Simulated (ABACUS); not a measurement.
# Ti3AlC (Pm-3m) in ABACUS: reference runs

How does Ti3AlC come out in PBE? The cell is run as given and disturbed.

Program: ABACUS 3.10.1. These are calculated values, not measurements. Logs are shortened: lines on timing, memory, paths and dates and some standing lists are left out, and cuts for length are marked.

### 1 The structure

Symmetry: Pm-3m, No. 221, cubic system. The conventional cell has a = 4.170 Å, b = 4.170 Å, c = 4.170 Å, α = 90.00°, β = 90.00°, γ = 90.00°. Around Ti (site symmetry 4/mmm) lie 2 C at 2.08 Å. Around Al (site symmetry m-3m) lie 12 Ti at 2.95 Å. C (site symmetry m-3m) is surrounded by 6 Ti at 2.08 Å.

The cell comes from a database or a generator and needn't be the stable form of this composition.

### 2 Single point, PBE

INPUT

```
INPUT_PARAMETERS
suffix              Ti3AlC
calculation         scf
basis_type          pw
pseudo_dir          ./
symmetry            1
dft_functional      pbe
ecutwfc             84
pseudo_rcut         10
nspin               1
nbands              27
ks_solver           dav
smearing_method     fd
smearing_sigma      0.00367493
scf_thr             1e-08
scf_nmax            100
mixing_type         broyden
mixing_beta         0.7
cal_force           1
cal_stress          1
out_chg             1
out_pot             2
out_elf             1
```

STRU

```
ATOMIC_SPECIES
Ti 47.8670 Ti.upf
Al 26.9815 Al.upf
C 12.0110 C.upf

LATTICE_CONSTANT
1.8897261246

LATTICE_VECTORS
4.1699373300 0.0000000000 0.0000000000
0.0000000000 4.1699373300 0.0000000000
0.0000000000 0.0000000000 4.1699373300

ATOMIC_POSITIONS
Direct

Ti
0.0
3
0.0000000000 0.5000000000 0.5000000000 1 1 1
0.5000000000 0.0000000000 0.5000000000 1 1 1
0.5000000000 0.5000000000 0.0000000000 1 1 1

Al
0.0
1
0.0000000000 0.0000000000 0.0000000000 1 1 1

C
0.0
1
0.5000000000 0.5000000000 0.5000000000 1 1 1
```

KPT

```
K_POINTS
0
Gamma
7 7 7 0 0 0
```

Potentials or basis: PseudoDojo NC SR 0.4.1 PBE standard, plane waves.

On the command line:

```console
> OMP_NUM_THREADS=1 mpirun -np 4 abacus > log
```

running log:

```text
ABACUS v3.10.1

               Atomic-orbital Based Ab-initio Computation at UStc

 ------------------------------------------------------------------------------------

 READING GENERAL INFORMATION
                           global_out_dir = OUT.Ti3AlC/
                           global_in_card = INPUT
                               pseudo_dir = ./
                              orbital_dir =
                                    DSIZE = 4
                                    GSIZE = 1

 READING UNITCELL INFORMATION
                                    ntype = 3
                  lattice constant (Bohr) = 1.88973
              lattice constant (Angstrom) = 1

 READING ATOM TYPE 1
                               atom label = Ti
                      L=0, number of zeta = 1
                      L=1, number of zeta = 1
                      L=2, number of zeta = 1
             number of atom for this type = 3

 READING ATOM TYPE 2
                               atom label = Al
                      L=0, number of zeta = 1
                      L=1, number of zeta = 1
                      L=2, number of zeta = 1
             number of atom for this type = 1

 READING ATOM TYPE 3
                               atom label = C
                      L=0, number of zeta = 1
                      L=1, number of zeta = 1
                      L=2, number of zeta = 1
             number of atom for this type = 1

                        TOTAL ATOM NUMBER = 5
DIRECT COORDINATES
    atom                   x                   y                   z     mag                  vx                  vy                  vz
taud_Ti1            0.0000000000        0.5000000000        0.5000000000  0.0000        0.0000000000        0.0000000000        0.0000000000
taud_Ti2            0.5000000000        0.0000000000        0.5000000000  0.0000        0.0000000000        0.0000000000        0.0000000000
taud_Ti3            0.5000000000        0.5000000000        0.0000000000  0.0000        0.0000000000        0.0000000000        0.0000000000
taud_Al1            0.0000000000        0.0000000000        0.0000000000  0.0000        0.0000000000        0.0000000000        0.0000000000
taud_C1            0.5000000000        0.5000000000        0.5000000000  0.0000        0.0000000000        0.0000000000        0.0000000000

                          Volume (Bohr^3) = 489.311
                             Volume (A^3) = 72.5084

 Lattice vectors: (Cartesian coordinate: in unit of a_0)
             +4.16994                  +0                  +0
                   +0            +4.16994                  +0
                   +0                  +0            +4.16994
 Reciprocal vectors: (Cartesian coordinate: in unit of 2 pi/a_0)
            +0.239812                  -0                  +0
                   -0           +0.239812                  -0
                   +0                  -0           +0.239812
 The esolver type has been set to : ksdft_pw

                PAO radial cut off (Bohr) = 10

 Read in pseudopotential file is Ti.upf
                     pseudopotential type = NC
          exchange-correlation functional = PBE
                 nonlocal core correction = 1
                        valence electrons = 12
                                     lmax = 2
                           number of zeta = 4
                     number of projectors = 6
                           L of projector = 0
[... 5 lines left out ...]
                PAO radial cut off (Bohr) = 10

 Read in pseudopotential file is Al.upf
                     pseudopotential type = NC
          exchange-correlation functional = PBE
                 nonlocal core correction = 1
                        valence electrons = 3
                                     lmax = 2
                           number of zeta = 2
                     number of projectors = 6
                           L of projector = 0
[... 5 lines left out ...]
                PAO radial cut off (Bohr) = 10

 Read in pseudopotential file is C.upf
                     pseudopotential type = NC
          exchange-correlation functional = PBE
                 nonlocal core correction = 1
                        valence electrons = 4
                                     lmax = 1
                           number of zeta = 2
                     number of projectors = 4
                           L of projector = 0
                           L of projector = 0
                           L of projector = 1
                           L of projector = 1
     initial pseudo atomic orbital number = 38

 SETUP THE ELECTRONS NUMBER
            electron number of element Ti = 12
      total electron number of element Ti = 36
            electron number of element Al = 3
      total electron number of element Al = 3
             electron number of element C = 4
       total electron number of element C = 4
            AUTOSET number of electrons:  = 43
                           occupied bands = 22
                                   NBANDS = 27
                                   NLOCAL = 45
[... 74 lines left out ...]
                     BRAVAIS LATTICE NAME = 01. Cubic P (simple)
                                    ibrav = 1
                       right hand lattice = 1
(for k-lattice: )
                             BRAVAIS TYPE = 1
                     BRAVAIS LATTICE NAME = 01. Cubic P (simple)
                                    ibrav = 1
                       right hand lattice = 1
                        ROTATION MATRICES = 48
                               nkstot_ibz = 20
K-POINTS REDUCTION ACCORDING TO SYMMETRY
     IBZ    DIRECT_X    DIRECT_Y    DIRECT_Z  WEIGHT  ibz2bz
       1  0.00000000  0.00000000  0.00000000  0.0029       0
       2  0.14285714  0.00000000  0.00000000  0.0175       1
       3  0.28571429  0.00000000  0.00000000  0.0175       2
       4  0.42857143  0.00000000  0.00000000  0.0175       3
       5  0.14285714  0.14285714  0.00000000  0.0350       8
       6  0.28571429  0.14285714  0.00000000  0.0700       9
[... 12 lines left out ...]
      19  0.42857143  0.28571429  0.42857143  0.0700     122
      20  0.42857143  0.42857143  0.42857143  0.0233     171

                               nkstot now = 20
[... K-POINTS DIRECT COORDINATES: 20 rows ...]

           k-point number in this process = 20
       minimum distributed K point number = 20
[... stars of the k points ...]

[... K-POINTS CARTESIAN COORDINATES: 20 rows ...]

[... K-POINTS DIRECT COORDINATES: 20 rows ...]

 SETUP PLANE WAVES FOR WAVE FUNCTIONS
     energy cutoff for wavefunc (unit:Ry) = 84
              fft grid for wave functions = [ 45, 45, 45 ]
                    number of plane waves = 7689
                         number of sticks = 481

 PARALLEL PW FOR WAVE FUNCTIONS
     PROC   COLUMNS(POT)             PW
        1            120           1922
        2            120           1922
        3            120           1922
        4            121           1923
 --------------- sum -------------------
        4            481           7689

 SETUP NONLOCAL PSEUDOPOTENTIALS IN PLANE WAVE BASIS
 Ti non-local projectors:
 projector 1 L=0
 projector 2 L=0
 projector 3 L=1
 projector 4 L=1
 projector 5 L=2
 projector 6 L=2
 Al non-local projectors:
 projector 1 L=0
 projector 2 L=0
 projector 3 L=1
 projector 4 L=1
 projector 5 L=2
 projector 6 L=2
 C non-local projectors:
 projector 1 L=0
 projector 2 L=0
 projector 3 L=1
 projector 4 L=1
      TOTAL NUMBER OF NONLOCAL PROJECTORS = 80

 Init Non-Local PseudoPotential table :
 Init Non-Local-Pseudopotential done.

                                     npwx = 1597

 Make real space PAO into reciprocal space.
       max mesh points in Pseudopotential = 1001
     dq(describe PAO in reciprocal space) = 0.01
                                    max q = 1104

 number of pseudo atomic orbitals for Ti is 4
WARNING: norm of atomic wavefunction # 3 of atomic type Ti is 0.999984, renormalized
WARNING: norm of atomic wavefunction # 4 of atomic type Ti is 0.999619, renormalized

 number of pseudo atomic orbitals for Al is 2
WARNING: norm of atomic wavefunction # 1 of atomic type Al is 0.99999, renormalized
WARNING: norm of atomic wavefunction # 2 of atomic type Al is 0.998797, renormalized

 number of pseudo atomic orbitals for C is 2
WARNING: norm of atomic wavefunction # 2 of atomic type C is 0.999989, renormalized

 -------------------------------------------
 SELF-CONSISTENT
 -------------------------------------------
                                 init_chg = atomic

 PW ALGORITHM --------------- ION=   1  ELEC=   1--------------------------------

 Density error is 1.31844856333
                          Error Threshold = 0.01
----------------------------------------------------------
     Energy           Rydberg                 eV
----------------------------------------------------------
 E_KohnSham     -372.3805825846      -5066.4977477103
 E_Harris       -376.0454260568      -5116.3605012107
 E_Fermi        0.9440556528         12.8445361066
----------------------------------------------------------
[... 99 lines left out ...]
 Density error is 5.20372988454e-10
                          Error Threshold = 7.58388050729e-11
----------------------------------------------------------
     Energy           Rydberg                 eV
----------------------------------------------------------
 E_KohnSham     -373.0381684948      -5075.4446630130
 E_KS(sigma->0) -373.0372811611      -5075.4325902196
 E_Harris       -373.0385177501      -5075.4494148752
 E_band         -34.8509782421       -474.1718849660
 E_one_elec     -158.1809506212      -2152.1622435051
 E_Hartree      94.4118529810        1284.5391592804
 E_xc           -58.9331237915       -801.8262845035
 E_Ewald        -250.3341723958      -3405.9711486979
 E_entropy(-TS) -0.0017746673        -0.0241455870
 E_descf        0.0000000000         0.0000000000
 E_exx          0.0000000000         0.0000000000
 E_Fermi        0.9119427052         12.4076170402
----------------------------------------------------------

 charge density convergence is achieved
 final etot is -5075.444663 eV
 EFERMI = 12.40761704 eV
The vacuum level is 10.639082706 eV

 STATE ENERGY(eV) AND OCCUPATIONS    NSPIN == 1
 1/20 kpoint (Cartesian) = 0.0000 0.0000 0.0000 (1597 pws)
       1       -44.5351     0.00583090
       2       -44.4241     0.00583090
       3       -44.4241     0.00583090
       4       -20.9863     0.00583090
       5       -20.9863     0.00583090
       6       -20.9863     0.00583090
[... 164 lines left out ...]
      26        13.9671    3.98414e-15
      27        14.3048    4.64359e-18

[... levels at 14 further k points ...]

------------------------------------------------------------------------------------------
 TOTAL-FORCE (eV/Angstrom)
------------------------------------------------------------------------------------------
                       Ti1         0.0000000000         0.0000000000         0.0000000000
                       Ti2         0.0000000000         0.0000000000         0.0000000000
                       Ti3         0.0000000000         0.0000000000         0.0000000000
                       Al1         0.0000000000         0.0000000000         0.0000000000
                        C1         0.0000000000         0.0000000000         0.0000000000
------------------------------------------------------------------------------------------

----------------------------------------------------------------
 TOTAL-STRESS (KBAR)
----------------------------------------------------------------
        10.0742736374         0.0000000000        -0.0000000000
        -0.0000000000        10.0742736374         0.0000000000
         0.0000000000         0.0000000000        10.0742736374
----------------------------------------------------------------
 TOTAL-PRESSURE: 10.074274 KBAR

 --------------------------------------------
 !FINAL_ETOT_IS -5075.4446630130441918 eV
 --------------------------------------------
```

Wall time 27 s (4 MPI ranks of Intel Xeon Platinum 8259CL at 2.50GHz (Skylake/Cascade Lake), shared host); peak memory 0.36 GiB.

What came out:

```yaml
Free_energy: -5075.4447 eV
Pressure: 1.0 GPa
Band_gap_on_the_k_mesh: none (metal or under the smearing width)
```

Caveat: there are fewer bands than atomic start orbitals, so a level may be missed at k points of high symmetry.

### 3 Single point, PBE (atoms moved at random, drawn with an rms of 0.05 Å)

INPUT is that of step 2.

STRU

```
ATOMIC_SPECIES
Ti 47.8670 Ti.upf
Al 26.9815 Al.upf
C 12.0110 C.upf

LATTICE_CONSTANT
1.8897261246

LATTICE_VECTORS
4.1699373300 0.0000000000 0.0000000000
0.0000000000 4.1699373300 0.0000000000
0.0000000000 0.0000000000 4.1699373300

ATOMIC_POSITIONS
Direct

Ti
0.0
3
0.0008880000 0.4944350000 0.4954410000 1 1 1
0.4977890000 -0.0057140000 0.4927050000 1 1 1
0.5020680000 0.5115740000 -0.0043830000 1 1 1

Al
0.0
1
0.0122940000 -0.0068060000 -0.0110520000 1 1 1

C
0.0
1
0.4983190000 0.5035280000 0.5041140000 1 1 1
```

KPT is that of step 2.

Potentials or basis: PseudoDojo NC SR 0.4.1 PBE standard, plane waves.

On the command line:

```console
> OMP_NUM_THREADS=1 mpirun -np 4 abacus > log
```

Run time: 4.9 min. Hardware: 4 MPI ranks of Intel Xeon Platinum 8259CL at 2.50GHz (Skylake/Cascade Lake), shared host; peak memory 0.8 GiB.

The run converged. Its results:

```
Free energy            : -5075.3841 eV
Pressure               : 1.3 GPa
Largest force          : 0.984 eV/Å
Band gap on the k mesh : none (metal or under the smearing width)
```

Forces in eV/Å, atoms in the order of the input:
```
Ti  -0.176  0.235 -0.105
Ti   0.208  0.856  0.030
Ti  -0.001 -0.619  0.507
Al  -0.307  0.223  0.207
C    0.275 -0.696 -0.639
```

Stress tensor (GPa, compression positive):
```
 1.22 -0.11  0.02
-0.11  1.40  0.02
 0.02  0.02  1.31
```

Levels at points of the mesh, in eV from the Fermi level:
```
           k point  band 19  band 20  band 21  band 22  band 23  band 24  band 25  band 26
(0.00, 0.00, 0.00)    -1.77    -1.49    -1.44    -1.40     1.33     1.37     1.37     2.04
```

Caveat: there are fewer bands than atomic start orbitals, so a level may be missed at k points of high symmetry.
